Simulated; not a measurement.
Computed with an electronic-structure code, DFT PBE, scalar-relativistic, plane waves, PAW. Settings: cutoff 420 eV, Γ-centred meshes spaced at most about 0.3 Å⁻¹, and about 0.25 Å⁻¹ or finer for metals (2π included), Gaussian smearing. Spin is collinear.

All energies are static (0 K, no zero-point motion).

Two relaxed structures of FeNi3:

A. (parallel moments up to 2.8 μB)

```cif
data_structure
_symmetry_space_group_name_H-M 'Pmmn:1'
_symmetry_Int_Tables_number 59
_cell_length_a 4.0612
_cell_length_b 5.0231
_cell_length_c 4.3548
_cell_angle_alpha 90.000
_cell_angle_beta 90.000
_cell_angle_gamma 90.000
_cell_volume 88.84
loop_
_atom_site_label
_atom_site_type_symbol
_atom_site_symmetry_multiplicity
_atom_site_Wyckoff_symbol
_atom_site_fract_x
_atom_site_fract_y
_atom_site_fract_z
_atom_site_occupancy
Fe1 Fe 2 b 0.50000 0.00000 0.16643 1
Ni1 Ni 2 a 0.00000 0.00000 0.82999 1
Ni2 Ni 4 e 0.50000 0.24807 0.66735 1
```

B. (parallel moments up to 2.8 μB)

```cif
data_structure
_symmetry_space_group_name_H-M 'Fm-3m'
_symmetry_Int_Tables_number 225
_cell_length_a 5.6413
_cell_length_b 5.6413
_cell_length_c 5.6413
_cell_angle_alpha 90.000
_cell_angle_beta 90.000
_cell_angle_gamma 90.000
_cell_volume 179.53
loop_
_atom_site_label
_atom_site_type_symbol
_atom_site_symmetry_multiplicity
_atom_site_Wyckoff_symbol
_atom_site_fract_x
_atom_site_fract_y
_atom_site_fract_z
_atom_site_occupancy
Fe1 Fe 4 a 0.00000 0.00000 0.00000 1
Ni1 Ni 4 b 0.50000 0.00000 0.00000 1
Ni2 Ni 8 c 0.25000 0.75000 0.75000 1
```

Problem. Which is lower in energy, and by how much?

Solution. A is lower, by 95 meV/atom. A has Fe and Ni ordered on hcp sites, space group Pmmn (No. 59), 11.1 Å³/atom and no gap on its mesh; B has the BiF3 (D0_3) type, space group Fm-3m (No. 225), 11.2 Å³/atom and no gap. Counting all near atoms (those within 1.25 times the shortest distance at each site; a plus sign parts nearer from farther groups), A has Fe 12, Ni 12 and B has Fe 8+6, Ni 8+6. In A, Fe has 12 Ni at 2.50–2.51 Å; Ni on a site of symmetry mm2 has 8 Ni at 2.49–2.53 Å and 4 Fe at 2.50–2.51 Å; Ni on a site of symmetry m has 8 Ni at 2.49–2.53 Å and 4 Fe at 2.50–2.51 Å. In B, around Fe lie 8 Ni at 2.44 Å and 6 Ni at 2.82 Å; Ni on a site of symmetry m-3m is surrounded by 8 Ni at 2.44 Å and 6 Fe at 2.82 Å; Ni on a site of symmetry -43m is surrounded by 4 Fe at 2.44 Å, 4 Ni at 2.44 Å and 6 Ni at 2.82 Å. Origin: A, reached from a Materials Project cell; B, invented, matching a Materials Project cell. Shaken at random and relaxed again, A came back. The lowest form computed isn't among them: it has the Cu3Au (L1_2) type, space group Pm-3m (No. 221), 11.1 Å³/atom, is reached from a cell as deposited in COD and lies 19 meV/atom below the best shown.

Another magnetic order may lie lower. Cells without such a test can be saddle points. Some types were kept out of the candidates beforehand, so the set may lack a known form.
